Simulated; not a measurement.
## Compressing HfPd: a fit and a missing row

HfPd, Pm-3m, a = 3.331 Å. The structure is a Materials Project entry; whether it is the stable form wasn't checked. The program: PBE, PAW, 420 eV, Γ-centred 12×12×12 mesh on 2 atoms, Gaussian smearing 0.10 eV; no spin polarisation. Symmetry fixes shape and atoms, so the cell is only scaled; pressure is positive in compression.

```tsv
V (Å³/atom)	P (GPa)
16.262	?
16.817	17.10
17.371	10.46
17.926	4.81
18.480	-0.02
19.034	-4.14
19.589	-7.66
20.328	-11.56
```

Question: Take V0 = 18.480 Å³/atom, count pressures from its P0 = -0.02 GPa, fit the third-order Birch–Murnaghan form to the other rows, and predict the missing pressure.

Answer: With the Eulerian strain f = ½[(V0/V)^(2/3) − 1] and y = (P − P0)/[3f(1 + 2f)^(5/2)], the form is the line y = B0 + 1.5 B0 (B0′ − 4) f. Rows (f, y): 0.03244, 150.3; 0.02106, 149.6; 0.01025, 149.3; -0.00975, 148.0; -0.01905, 147.3; -0.03078, 146.5. Means f = 0.0006950, y = 148.50; Σ(Δf)² = 0.003003, ΣΔfΔy = 0.1791; the slope is their ratio. y = 148.5 + 59.62 f GPa, so B0 = 148.5 GPa and B0′ = 4 + 2 × (59.62)/(3 × 148.5) = 4.27. At V = 16.262, f = 0.04449, y = 151.15 and P = 24.95 GPa. The run gave 24.95 GPa, the same to the digits shown.

Spin–orbit coupling is left out, which can shift energies with elements as heavy as these.

Cost: 8 runs of about 0.8 core-minutes in all, on Intel Xeon Platinum 8375C (Ice Lake) (shared hosts).